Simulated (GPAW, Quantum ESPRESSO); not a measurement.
**Cost and result for the band gap of BaC2**

The structure is tetragonal, space group I4/mmm (No. 139). Conventional cell: a = 4.407 Å, b = 4.407 Å, c = 7.269 Å, α = 90.00°, β = 90.00°, γ = 90.00°. Ba (site symmetry 4/mmm) has 10 C at 3.00 to 3.18 Å as nearest neighbours. C (site symmetry 4mm) has 1 C at 1.26 Å as nearest neighbours.

The cell comes from a database or a generator and needn't be the stable form of this composition.

```tsv
rung	level	program and potentials	cutoff (eV)	k mesh	core time	chip	band gap (eV)	notes
LDA	LDA	GPAW, the program's PAW data sets (release 1.2.1) made for this functional	800	6 × 6 × 6	-	Arm Neoverse V2	1.47	-
GGA	PBEsol	GPAW, PAW data sets generated for this functional	800	6 × 6 × 6	-	Arm Neoverse V2	1.53	-
LDA	LDA	Quantum ESPRESSO, GBRV 1.5 LDA	612	9 × 9 × 9	1.7 min	Arm Neoverse V2	1.50	from the band path
meta-GGA	r2SCAN	GPAW, GPAW PAW data sets (gpaw-data 1.2.1)	800	6 × 6 × 6	-	Arm Neoverse V2	1.94	potentials made for PBE
```

Times are single runs on shared hosts, so they are rough; meshes, cutoffs and the tasks' sizes weigh on the time. Task: band structure. All rows: no spin polarisation. Gaps are the least found on the k mesh or the band path, and a mesh can miss the band edges. Meshes differ between rows, which moves values too. All levels ran on this one cell, unrelaxed unless noted. Meshes are those of the run's cell of 3 atoms unless a note names another. Runs on faulty files, with rough fits or with known faults for this quantity aren't shown. PBE isn't shown for this crystal. No row holds spin-orbit coupling.

By rung: LDA 1.47 to 1.50; GGA 1.53; meta-GGA 1.94 (eV).

The version of Quantum ESPRESSO was 7.5.
